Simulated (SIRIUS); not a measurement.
The system is CuO.

```xyz
2
Lattice="0.0000 2.1166 2.1166 2.1166 0.0000 2.1166 2.1166 2.1166 0.0000" Properties=species:S:1:pos:R:3 pbc="T T T"
Cu    1.9814    1.9843    0.1219
O     2.2518    2.2488    1.9946
```

The cell comes from a database or a generator and needn't be the stable form of this composition.

The cell isn't the ideal one: atom 2 moved 0.45 Å.

```yaml
Program: SIRIUS 7.12.0
Task: relaxation of cell and atoms
Functional: PBE
Potentials_or_basis: PseudoDojo 0.4.1 PBE standard (scalar relativistic)
Cutoff: 1254 eV
Density_cutoff: 5016 eV
k_mesh: 5 × 5 × 5
Occupations: fermi-dirac, width 0.05 eV
Spin: no spin polarisation
```

At the start: pressure 18.5 GPa; volume 9.48 Å³/atom.

How do energy, volume and symmetry change on relaxing?

Over 14 steps the energy falls by 214.2 meV/atom and the volume is 9.52 Å³/atom (+0.5 %); space group Fm-3m (No. 225, to 0.05 Å).

The path:
| step | energy change (eV) | largest force (eV/Å) | pressure (GPa) | volume (Å³) |
| --- | --- | --- | --- | --- |
| 1 | 0.0000 | 0.9030 | 18.51 | 18.96 |
| 2 | -0.0684 | 0.8506 | 11.71 | 19.41 |
| 3 | -0.1932 | 0.8851 | -4.84 | 20.72 |
| 4 | -0.2306 | 0.6125 | -11.24 | 21.25 |
| 5 | -0.2734 | 0.4933 | -12.46 | 21.14 |
| 6 | -0.3077 | 0.9586 | 1.11 | 19.37 |
| 7 | -0.4011 | 0.0492 | -7.48 | 19.95 |
| 8 | -0.4168 | 0.0185 | -4.42 | 19.55 |
| 9 | -0.4250 | 0.0121 | 0.53 | 18.98 |
| 10 | -0.4252 | 0.0160 | 0.26 | 19.01 |
| 11 | -0.4268 | 0.0242 | -0.69 | 19.12 |
| 12 | -0.4278 | 0.0231 | -0.88 | 19.14 |
| 13 | -0.4283 | 0.0168 | -0.44 | 19.09 |
| 14 | -0.4284 | 0.0136 | -0.07 | 19.05 |

Final structure:
```
Cu O
1.0
    -0.00010    2.11955    2.11681
     2.12135   -0.00014    2.11684
     2.12228    2.12046   -0.00091
Cu O
1 1
Direct
  0.99997 0.99962 0.99999
  0.50003 0.50038 0.50001
```

Caveat: the k mesh is coarse (spacing up to 0.51 Å⁻¹), so the values aren't converged; an odd number of electrons without spin polarisation forces a metal; a magnetic or distorted state may lie lower; the run has no spin polarisation.

Cost: the PBE cell relaxation behind this (2 atoms in its input) needed 3.5 min of wall time on 4 threads of Intel Xeon 6975P-C (Granite Rapids). The host was shared with other jobs.
